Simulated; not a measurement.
The calculation used DFT PBE, scalar-relativistic, plane waves, PAW. All cells share a 420 eV cutoff and Γ-centred k meshes spaced at most about 0.3 Å⁻¹ (about 0.25 or finer for metals, 2π included). No spin polarisation.

These are static total energies at zero pressure.

Compare these two cells of HfSi2, each relaxed at this level.

A.

```
Hf Si
1.0
     1.84127   -7.29600    0.00000
     1.84127    7.29600    0.00000
     0.00000    0.00000    3.65979
Hf Si
2 4
Direct
  0.89454 0.10546 0.75000
  0.10546 0.89454 0.25000
  0.55428 0.44572 0.75000
  0.44572 0.55428 0.25000
  0.25028 0.74972 0.75000
  0.74972 0.25028 0.25000
```

B.

```
Hf Si
1.0
    -1.99485    3.00941    4.06439
     1.99485   -3.00941    4.06439
     1.99485    3.00941   -4.06439
Hf Si
2 4
Direct
  0.33525 0.58525 0.75000
  0.66475 0.41475 0.25000
  0.08865 0.14431 0.94434
  0.69997 0.14431 0.55566
  0.30003 0.85569 0.44434
  0.91134 0.85569 0.05566
```

Task: Which would you expect to be lower, and how large is the difference?

Result: A is lower, by 202 meV/atom. A has space group Cmcm (No. 63), 16.4 Å³/atom and no gap on its mesh; B has space group Imma (No. 74), 16.3 Å³/atom and no gap. Counting Si atoms around Hf (those within 1.25 times the shortest such distance or 1.15 times the sum of covalent radii), A and B both have Hf 10. A and B both hold Si–Si chains. Origin: A, reached from a cell as deposited in COD; B, invented.

Spin–orbit coupling, which can matter for Hf, is left out. Cells relaxed within their symmetry can be saddle points.
